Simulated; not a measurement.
## ZrO2: frozen normal mode

Computed with DFT PBE, scalar-relativistic, plane waves, PAW. The runs took a 420 eV cutoff, a Γ-centred 6×6×4 mesh and Gaussian smearing (0.05 eV). No spin polarisation. Energies are free energies at this smearing, counted from the undisturbed cell; pressure is positive in compression.

The undisturbed cell (relaxed at this level; this form isn't the usual structure):

```
CELL_PARAMETERS angstrom
3.62107 0.00000 0.00000
0.00000 3.62107 0.00000
0.00000 0.00000 5.28246
ATOMIC_POSITIONS crystal
Zr 0.00000 0.00000 0.00000
Zr 0.50000 0.50000 0.50000
O 0.00000 0.50000 0.19279
O 0.00000 0.50000 0.69279
O 0.50000 0.00000 0.30721
O 0.50000 0.00000 0.80721
```

A zone-centre mode of this cell is frozen in: each atom moves by x times its row below, so x is the largest displacement.
```
atom ux uy uz
 Zr1  0.000  0.000  -0.214
 Zr2  0.000  0.000   0.214
  O3  0.000  0.000   1.000
  O4  0.000  0.000  -1.000
  O5  0.000  0.000  -1.000
  O6  0.000  0.000   1.000
```

| x (Å) | ΔE (meV/cell) |
| --- | --- |
| -0.3000 | 4085.7 |
| -0.1500 | 989.5 |
| 0.0000 | 0.0 |
| 0.0375 | 61.3 |
| 0.0750 | 245.7 |
| 0.1125 | 554.3 |
| 0.1875 | 1554.6 |
| 0.2250 | 2254.4 |
| 0.2625 | 3095.5 |

Task: Predict the pressure (GPa) at each point.

Result:
| x (Å) | pressure (GPa) |
| --- | --- |
| -0.3000 | 17.0 |
| -0.1500 | 4.1 |
| 0.0000 | 0.0 |
| 0.0375 | 0.3 |
| 0.0750 | 1.0 |
| 0.1125 | 2.3 |
| 0.1875 | 6.5 |
| 0.2250 | 9.4 |
| 0.2625 | 12.9 |

Time and hardware: 9 of the runs behind this (PBE single point; inputs of 6 atoms) took 1.1 to 5.4 s of wall time each (median 4.2 s), on 2 threads of Intel Xeon Platinum 8375C (Ice Lake) or Intel Xeon Platinum 8488C (Sapphire Rapids). Launch command: `dft run input.yaml --threads 2 --pin off --max-ram 5120MiB --backend cpu --events-out ev --progress --plain --runs-dir out`. The hosts were shared, and the program was a development build.
